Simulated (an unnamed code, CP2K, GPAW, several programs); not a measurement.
## MgZn2O3 (P-3m1): methods side by side

MgZn2O3 (P-3m1) from a database of computed structures, relaxed with r2SCAN in the unnamed code, was computed with several methods. It is trigonal, P-3m1 (No. 164); conventional cell a = 3.006 Å, c = 7.343 Å, 9.58 Å³ an atom. Around Mg lie 6 O at 2.10 Å; around Zn lie 6 O at 2.13–2.14 Å; around O lie 3 Mg at 2.10 Å and 3 Zn at 2.14 Å; around O lie 6 Zn at 2.13 Å. The values are computed, spin-unpolarised, and not measurements.

```
Mg Zn O
1.0
     3.00571    0.00000    0.00000
    -1.50285    2.60302    0.00000
     0.00000    0.00000    7.34291
Mg Zn O
1 2 3
Direct
  0.00000 0.00000 0.00000
  0.33333 0.66667 0.66829
  0.66667 0.33333 0.33171
  0.33333 0.66667 0.16137
  0.66667 0.33333 0.83863
  0.00000 0.00000 0.50000
```

Gaps and times are for a single point on this cell; volume and bulk modulus come from each method's own relaxation or energy curve at fixed shape, which is too stiff where a cell has free coordinates or axes. Times are rough, from shared hosts (Arm Neoverse V2), and each method has its own mesh and cell size. A double dagger marks a value from a curve with shape and coordinates held. Gaps from k meshes are read at a limited set of points (mesh, symmetry points, PBE's band edges), so each method's own least gap may be somewhat smaller. Minimal bases can be far off for gaps. GLLB-SC's gap includes the derivative discontinuity. d marks a direct gap, i an indirect one (no mark: not told apart), a dash a value that wasn't computed or didn't pass its checks.

```
                          method              kind  gap (eV)  own volume (Å³/atom)  bulk modulus (GPa)  atoms computed  processor time
light PBE (260 eV, its own mesh)  light plane-wave    1.94 d                     –                   –               6           1.3 s
                             PBE         semilocal    1.97 d                  9.97                160‡               6           6.6 s
                          r2SCAN         semilocal    2.62 d                  9.58                184‡               6            14 s
                  PBE/SZV (CP2K)       small basis    1.13 d                     –                   –               6               –
                  GLLB-SC (GPAW)   model potential      3.59                     –                   –               6               –
                 PBE/DZVP (CP2K)       small basis    1.90 d                     –                   –               6               –
```

Against r2SCAN (2.62 eV) the nearest gap at the points sampled is that of PBE (-0.66 eV) and the farthest that of PBE/SZV (CP2K) (-1.49 eV). r2SCAN is only a yardstick of convenience: semilocal gaps usually lie below measured ones, which GLLB-SC and hybrids aim to mend.
